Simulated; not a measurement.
## Ca2HN, one structure, two calculations

Cell: a Materials Project structure (computed, not necessarily an observed phase), atoms as given.

```cif
data_structure
_symmetry_space_group_name_H-M 'P 1'
_symmetry_Int_Tables_number 1
_cell_length_a 7.1335
_cell_length_b 7.1335
_cell_length_c 7.1335
_cell_angle_alpha 60.000
_cell_angle_beta 60.000
_cell_angle_gamma 60.000
_cell_volume 256.68
loop_
_atom_site_label
_atom_site_type_symbol
_atom_site_fract_x
_atom_site_fract_y
_atom_site_fract_z
_atom_site_occupancy
Ca1 Ca 0.88696 0.33911 0.88696 1
Ca2 Ca 0.36304 0.36304 0.91089 1
Ca3 Ca 0.36304 0.36304 0.36304 1
Ca4 Ca 0.91089 0.36304 0.36304 1
Ca5 Ca 0.88696 0.88696 0.88696 1
Ca6 Ca 0.33911 0.88696 0.88696 1
Ca7 Ca 0.88696 0.88696 0.33911 1
Ca8 Ca 0.36304 0.91089 0.36304 1
H9 H 0.62500 0.62500 0.62500 1
H10 H 0.12500 0.62500 0.62500 1
H11 H 0.62500 0.62500 0.12500 1
H12 H 0.62500 0.12500 0.62500 1
N13 N 0.12500 0.12500 0.12500 1
N14 N 0.62500 0.12500 0.12500 1
N15 N 0.12500 0.12500 0.62500 1
N16 N 0.12500 0.62500 0.12500 1
```

Sites (sets of like atoms) are named by element and the number of their first atom in this list.

First run. Computed with an electronic-structure code: DFT, PBE, plane waves and PAW, scalar-relativistic, 420 eV cutoff, Γ-centred 5×5×5 k-points, Fermi–Dirac smearing 0.05 eV.

```tsv
site	atom	V_zz (10²¹ V/m²)	η
Ca	1	2.78	0.00
N	13	-0.98	0.00
```

Second run. The same atoms and settings, except that the gradients are read without the response of the frozen cores to their surroundings (frozen_core: stored), which the first run includes.

(1) Given the first result, estimate the second.

## Answers

(1) 

```csv
site,atom,V_zz,η,change of V_zz
Ca,1,2.75,0.00,-0.03
N,13,-1.00,0.00,-0.02
```

The largest change of V_zz is on Ca, from 2.78 to 2.75. In per cent, |V_zz| changes by -1 on Ca, +2 on N (all sites that start above 0.5). Sites with |V_zz| of 0.02 or less aren't listed.

Cost: of two timed runs behind this (inputs of 16 atoms), the shorter took 14 s of wall time and the longer 15 s, on one thread of Arm Neoverse V1. Launch command: `dft run input.yaml --threads 1 --pin off --max-ram 2560MiB --backend cpu --events-out ev --progress --plain --runs-dir out`. The hosts were shared, so the times are rough. The program was a development build.
